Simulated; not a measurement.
Crystal: Fe2Si.

```
Fe Si
1.0
    -1.34748    1.34748    4.45257
     1.34748   -1.34748    4.45257
     1.34748    1.34748   -4.45257
Fe Si
2 1
Direct
  0.66037 0.66037 0.00000
  0.33963 0.33963 0.00000
  0.00000 0.00000 0.00000
```

The cell comes from a database or a generator and needn't be the stable form of this composition.

Base run:

```yaml
Program: an electronic-structure code
Functional: PBEsol
Potentials_or_basis: built-in PAW
Cutoff: "420 eV (not typed: the program's choice for these potentials)"
k_mesh: 11 × 11 × 11
Occupations: fermi-dirac, width 0.05 eV
Spin: collinear spin, ferromagnetic start
Starting_moments: "[3.0, 3.0, 0.0] μB"
Fixed_moment: 6 μB
```

Its results: pressure 30.2 GPa; site moments Fe +2.75; Si +0.14 μB; largest force 1.029 eV/Å.

Problem. The run is repeated on the same cell with these changes: fixed moment from 6 μB to 12 μB; moments at the start from [3.0, 3.0, 0.0] to [6.0, 6.0, 0.0]. What comes out?

Solution. Pressure 152.4 GPa; site moments Fe +4.34; Si +1.08 μB; largest force 1.277 eV/Å.

Caveats: the pressure on the cell as given is tens of GPa; the total moment is fixed, so each spin has its own Fermi level; the PAW data sets come from PBE, with cores solved anew for the run's functional, which leaves a small shift of forces and pressure; forces of over 1 eV/Å show positions far from the minimum, so gaps and moduli don't describe the material at rest; the thresholds are loose for stress.

Of two timed runs behind this (PBEsol single point; inputs of 3 atoms), the shorter took 6.7 s of wall time and the longer 8.7 s, on 2 threads of Arm Neoverse V1. Launch command: `dft run input.yaml --threads 2 --pin off --max-ram 5632MiB --backend cpu --events-out ev --progress --plain --runs-dir out`. The hosts were shared, and the program was a development build.
